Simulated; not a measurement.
# Notes on TaAl$_{3}$

```xyz
4
Lattice="0.0000 3.8715 0.0000 3.8715 0.0000 0.0000 1.9357 1.9357 -4.3038" Properties=species:S:1:pos:R:3 pbc="T T T"
Ta    1.9357    1.9357    0.0000
Al    0.0000    0.0000    0.0000
Al    1.9357    3.8715   -2.1519
Al    3.8715    1.9357   -2.1519
```

Method: PBE, no spin polarisation; PAW, plane waves to 420 eV, 10×10×10 Γ-centred mesh, fermi-dirac occupations (width 0.1 eV), atoms fixed.

Question: What happens at the Fermi level?

Answer: It is a metal, with about 0.57 states/eV a cell as the mean within 0.25 eV of the Fermi level, mostly Ta d (77 %) and Al p (17 %).

Question: Is it stable against the elements?

Answer: -0.31 eV an atom against the elements' usual phases (free molecules for gases, crystals otherwise, with no correction for O₂ or N₂), so it is bound against them; other compounds may still compete. Relaxing would lower it.

Question: Give the Bader charges.

Answer: Bader charges in e: Ta -0.88, Al +0.28 to +0.33. In the mean Al gives up most and Ta takes most, against the order of Pauling's electronegativities.

Question: What does the stress say?

Answer: The pressure is -1.4 GPa (compression positive), so with the atoms held at these fractions the cell would first shrink.

Origin: a database entry at a rescaled volume.

Time and hardware: the run behind this (4 atoms in its input) took 99 s of wall time on one thread (processor not recorded). The program was a development build.
